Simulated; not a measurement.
Crystal: TaRu.

```
Ta Ru
1.0
     3.05300    0.00000    0.00000
     0.00000    3.05300    0.00000
     0.00000    0.00000    3.38900
Ta Ru
1 1
Direct
  0.50000 0.50000 0.50000
  0.00000 0.00000 0.00000
```

Base run:

```yaml
Program: an electronic-structure code
Functional: PBEsol
Potentials_or_basis: all-electron LAPW, inner shells corrected to Dirac's equation
Cutoff: 274 eV
Density_cutoff: 1098 eV
Basis_error_allowed: 0.001 eV/atom
k_mesh: 9 × 9 × 8
Occupations: fermi-dirac, width 0.05 eV
Spin: no spin polarisation
```

Its results: pressure -4.9 GPa.

After a change of settings the same cell gave: pressure 4.8 GPa. Which change was it?
A. functional from PBEsol to r2SCAN; potentials or basis from all-electron LAPW, inner shells corrected to Dirac's equation to all-electron LAPW, scalar-relativistic
B. functional from PBEsol to LDA; potentials or basis from all-electron LAPW, inner shells corrected to Dirac's equation to all-electron LAPW, scalar-relativistic
C. potentials or basis from all-electron LAPW, inner shells corrected to Dirac's equation to all-electron LAPW, scalar-relativistic
D. potentials or basis from all-electron LAPW, inner shells corrected to Dirac's equation to all-electron LAPW, non-relativistic

D.

Caveats: relativity is left out, which matters for the heavier elements (some runs).

Not every run made on this cell is shown here.

Wall-clock times with 2 atoms in the input: LDA band structure, 49 s; r2SCAN band structure, 54 s; PBEsol band structure (5 runs), 43 to 63 s each. They ran on one thread of AMD EPYC (Zen 3) or Arm Neoverse V1. This isn't a like-for-like benchmark. The hosts were shared with other jobs. The program was a development build.
